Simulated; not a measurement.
Nuclear-site quantities of CaCd as the cell is scaled

```
CELL_PARAMETERS angstrom
3.80926 0.00000 0.00000
0.00000 3.80926 0.00000
0.00000 0.00000 3.80926
ATOMIC_POSITIONS crystal
Ca 0.00000 0.00000 0.00000
Cd 0.50000 0.50000 0.50000
```

Atoms are numbered in the order listed.

The cell is the one relaxed in the Materials Project (mp-1073), not relaxed further here; entries there can be hypothetical.

The calculation used an electronic-structure code, DFT, PBEsol, all-electron PAW with datasets made for the crystal, scalar-relativistic.

The runs use a Γ-centred 10×10×10 k mesh, Fermi–Dirac smearing of 0.05 eV, cutoff 240 eV (chosen by the program for this cell), no spin polarisation.

The contact density is the mean electron density over the nuclear volume; its changes follow the s electrons' response to bonding and compression. Changes below are taken from the unscaled cell, where it is 41186 e/Å³ at Ca1, 1.03442e+06 e/Å³ at Cd2.

The datasets are made afresh for each cell, so very small changes are uncertain.

**Question.** Does compression raise or lower the contact density at Ca1?

**Answer.** It raises it, by 0.19 e/Å³ over the whole range.

**Question.** Tabulate the changes with volume.

**Answer.** 
```csv
V/V(cell),P (GPa),Δρ(0) Ca1 (e/Å³),Δρ(0) Cd2 (e/Å³)
0.9600,0.4,0.11,1.65
1.0000,-1.0,0.00,0.00
1.0400,-2.2,-0.08,-1.08
```

Cost: 3 timed runs behind this (inputs of 2 atoms) took 6.6 to 12 s of wall time each, on one thread (processor not recorded). The program was a development build.
